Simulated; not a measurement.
Set up this calculation, as the native input.

```yaml
Task: band structure
Functional: LDA
Potentials_or_basis: built-in PAW
Cutoff: "420 eV (not typed: the program's choice for these potentials)"
k_mesh: 8 × 8 × 8
Occupations: fermi-dirac, width 0.05 eV
Spin: no spin polarisation
Path: "[[\"G\", \"L\", \"B1\"], [\"B\", \"Z\", \"G\", \"X\"], [\"Q\", \"F\", \"P1\", \"Z\"], [\"L\", \"P\"]]"
Points_for_each_segment_of_the_path: 14
```

Crystal: InGaP2.

```xyz
4
Lattice="2.0274 1.1705 6.6343 -2.0274 1.1705 6.6343 0.0000 -2.3410 6.6343" Properties=species:S:1:pos:R:3 pbc="T T T"
In    0.0000    0.0000    9.9466
Ga    0.0000    0.0000   19.8987
P     0.0000    0.0000    7.3650
P     0.0000    0.0000   17.5231
```

The cell comes from a database or a generator and needn't be the stable form of this composition.

One way to write it, as run:

input.yaml

```yaml
crystal:
  lattice:
    - [2.0273717651, 1.1705036343, 6.6343427726]
    - [-2.0273717651, 1.1705036343, 6.6343427726]
    - [0.0, -2.3410072687, 6.6343427726]
  atoms:
    - { symbol: In, position: [0.499753, 0.499753, 0.499753] }
    - { symbol: Ga, position: [0.999781, 0.999781, 0.999781] }
    - { symbol: P, position: [0.370042, 0.370042, 0.370042] }
    - { symbol: P, position: [0.880425, 0.880425, 0.880425] }
hamiltonian:
  xc: lda
  pseudopotentials: { kind: paw }
kpoints:
  mp_grid: { grid: [8, 8, 8] }
  band_path:
    path:
      - [[0.0, 0.0, 0.0], [0.5, 0.0, 0.0], [0.5, 0.1874185951, -0.1874185951]]
      - [[0.8125814049, 0.5, 0.1874185951], [0.5, 0.5, 0.5], [0.0, 0.0, 0.0], [0.3437092976, 0.0, -0.3437092976]]
      - [[0.6562907024, 0.3437092976, 0.0], [0.5, 0.5, 0.0], [0.6562907024, 0.6562907024, 0.1874185951], [0.5, 0.5, 0.5]]
      - [[0.5, 0.0, 0.0], [0.8125814049, 0.3437092976, 0.3437092976]]
    npoints: 14
scf:
  occupations: { method: fermi_dirac, width: 0.05 }
  n_extra_bands: 10
output:
  forces: true
  stress: true
  eigenvalues: true
  fatbands: true
```

Potentials or basis: built-in PAW.

Run with:

```bash
$ dft run input.yaml --threads 2 --pin off --max-ram 5632MiB --backend cpu --events-out ev --progress --plain --runs-dir out
```

Results of the run:

```yaml
Pressure: -4.4 GPa
Largest_force: 0.070 eV/Å
Band_gap_on_the_k_mesh: 0.36 eV, direct
Band_gap_along_the_path: 0.36 eV, direct
```

Caveat: spin-orbit coupling is left out, which moves the levels of the heavy elements; the PAW data sets come from PBE, with cores solved anew for the run's functional, which leaves a small shift of forces and pressure.

Wall time 16 s on 2 threads of AMD EPYC 7R13 Processor (Zen 3), on a shared host, peak memory 0.49 GiB.
